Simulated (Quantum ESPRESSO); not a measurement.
The system is TiPbO3.

```
Pb Ti O
1.0
     3.96905    0.00000    0.00000
     0.00000    3.96905    0.00000
     0.00000    0.00000    3.96905
Pb Ti O
1 1 3
Direct
  0.00000 0.00000 0.00000
  0.50000 0.50000 0.50000
  0.00000 0.50000 0.50000
  0.50000 0.50000 0.00000
  0.50000 0.00000 0.50000
```

Measurements of this composition are mostly on another form, of space group No. 99.

```yaml
Program: Quantum ESPRESSO 7.5
Task: phonons
Functional: PBE
Potentials_or_basis: JTH 2.0 PBE
Cutoff: 490 eV
Density_cutoff: 2939 eV
k_mesh: 6 × 6 × 6, shifted
Occupations: fermi-dirac, width 0.05 eV
Spin: no spin polarisation
Mixing_beta: 0.5
Most_SCF_iterations: 120
SCF_threshold: 1e-09 Ry
```

The first run showed a gap, so the response started from a second, tighter run with fixed occupations.

Task: Where do the zone-centre optical modes lie?

Result: T1u at 171i cm⁻¹ (IR); T1u at 96 cm⁻¹ (IR); T2u at 232 cm⁻¹ (silent); T1u at 469 cm⁻¹ (IR). Polar modes are given without the macroscopic field (transverse values). Imaginary frequencies mark an instability of this cell.

Optical modes at Γ, degenerate ones joined, polar ones without the macroscopic field:
| cm⁻¹ | components | symmetry | active in | IR intensity, summed ((D/Å)²/amu) |
| --- | --- | --- | --- | --- |
| 171i | 3 | T1u | IR | 256.08 |
| 96 | 3 | T1u | IR | 5.69 |
| 232 | 3 | T2u | silent | 0.00 |
| 469 | 3 | T1u | IR | 27.11 |

Caveat: some modes are imaginary.

Time and hardware: the PBE phonon run behind this took 17 min on one thread of Arm Neoverse V1. The host was shared with other jobs, which can slow a run.
